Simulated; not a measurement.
# Calculated gradients around a point defect for CsPbBr3 with iodine replacing Br

Defect: iodine replacing Br, neutral cell, 20 atoms; a supercell of CsPbBr3 (cubic perovskite type, Pm-3m) built from a structure deposited in the COD, with the ions relaxed around the defect (PBE).

```cif
data_Cs4Pb4IBr11
_symmetry_space_group_name_H-M 'I4/mmm'
_symmetry_Int_Tables_number 139
_cell_length_a 11.7400
_cell_length_b 11.7400
_cell_length_c 11.7400
_cell_angle_alpha 90.000
_cell_angle_beta 90.000
_cell_angle_gamma 90.000
loop_
_atom_site_label
_atom_site_type_symbol
_atom_site_symmetry_multiplicity
_atom_site_Wyckoff_symbol
_atom_site_fract_x
_atom_site_fract_y
_atom_site_fract_z
Cs Cs 8 h 0.7505 0.2495 0.5000
Pb5 Pb 4 e 0.5000 0.5000 0.7576
Pb6 Pb 4 d 0.0000 0.5000 0.7500
I I 2 a 0.5000 0.5000 0.5000
Br10 Br 4 c 0.5000 0.0000 0.0000
Br12 Br 2 b 0.5000 0.5000 0.0000
Br13 Br 16 n 0.5000 0.2498 0.7513
```

One atom of each set is listed; the run and its k-mesh use a cell of 20 atoms with edges of 10.17, 10.17, 10.17 Å.

Level of theory: DFT, PBE, plane waves and PAW, scalar-relativistic, 420 eV cutoff, Γ-centred 2×2×2 k-points, Fermi–Dirac smearing 0.01 eV.

V_zz is the principal component of the electric field gradient with the largest magnitude, η = (V_xx − V_yy)/V_zz and C_Q = eQV_zz/h.

Moments used: Q(127I) = -688.2 mb; Q(133Cs) = -3.430 mb; Q(79Br) = 308.7 mb. A dash for C_Q marks nuclei without such a moment.

The last gradient column comes from a run on the pure host: its own cell of 5 atoms at the same lattice, PBE, 6×6×6 k-points, ions relaxed with PBE. Small differences can come from the two k-meshes.

(1) List the sites by distance from the defect with their parameters.

Results:

(1) The run is not spin-polarised.

```json
{"site": "I", "atoms alike": "1", "distance (Å)": "0.00", "to the next image (Å)": "10.17", "V_zz (10²¹ V/m²)": "27.1", "η": "0.00", "C_Q (MHz)": "-452", "V_zz (η) in the pure host": "Br 20.4 (0.00)"}
{"site": "Pb5", "atoms alike": "2", "distance (Å)": "3.02", "to the next image (Å)": "8.72", "V_zz (10²¹ V/m²)": "-9.73", "η": "0.00", "C_Q (MHz)": "–", "V_zz (η) in the pure host": "0.00"}
{"site": "Cs", "atoms alike": "4", "distance (Å)": "4.16", "to the next image (Å)": "7.18", "V_zz (10²¹ V/m²)": "0.010", "η": "0.31", "C_Q (MHz)": "-0.001", "V_zz (η) in the pure host": "0.00"}
{"site": "Br13", "atoms alike": "8", "distance (Å)": "4.16", "to the next image (Å)": "7.18", "V_zz (10²¹ V/m²)": "19.58", "η": "0.02", "C_Q (MHz)": "146", "V_zz (η) in the pure host": "20.4 (0.00)"}
{"site": "Br10", "atoms alike": "2", "distance (Å)": "5.87", "to the next image (Å)": "5.87", "V_zz (10²¹ V/m²)": "19.38", "η": "0.02", "C_Q (MHz)": "145", "V_zz (η) in the pure host": "20.4 (0.00)"}
{"site": "Br12", "atoms alike": "1", "distance (Å)": "5.87", "to the next image (Å)": "5.87", "V_zz (10²¹ V/m²)": "18.60", "η": "0.00", "C_Q (MHz)": "139", "V_zz (η) in the pure host": "20.4 (0.00)"}
{"site": "Pb6", "atoms alike": "2", "distance (Å)": "6.56", "to the next image (Å)": "6.56", "V_zz (10²¹ V/m²)": "0.14", "η": "0.00", "C_Q (MHz)": "–", "V_zz (η) in the pure host": "0.00"}
```

Against the pure host, among the host's own atoms, the gradient tensor moves most on Pb5 at 3.02 Å, by 9.73 along its most changed direction (V_zz from 0.00 to -9.73); on Pb6, the farthest listed (6.56 Å), it moves by 0.14.

The impurity has 2 Pb at 3.02 Å, angle 180°.

The defect repeats with the cell of 20 atoms, so it feels its images. Br10, Br12 and Pb6 lie about as near to a second image as to the first, so V_zz and η there (zeros too) aren't those beside a lone defect. The relaxation keeps the site symmetry 4/mmm of the start, so the impurity can't leave its site, and an angle of 180° at it is imposed, not found; a start off the site could end lower. This high-symmetry form of CsPbBr3 is unstable when cold, to tilts of the octahedra. The symmetry of the cell holds that distortion back, wholly or in part, and it would change the field gradients, the more the larger the distortion. Spin–orbit coupling is left out, which by the program's warning shifts gradients at and beside Pb by some per cent, and by up to a factor of two.

Timing: of two timed runs behind this (inputs of 5 to 20 atoms), the shorter took 24 s of wall time and the longer 39 s, on one thread of Arm Neoverse N1 or Intel Xeon 6975P-C (Granite Rapids). Launch command: `dft run input.yaml --threads 1 --pin off --max-ram 3072MiB --backend cpu --events-out ev --progress --plain --runs-dir out`. The machines were shared, so the times are rough. The program was a development build.
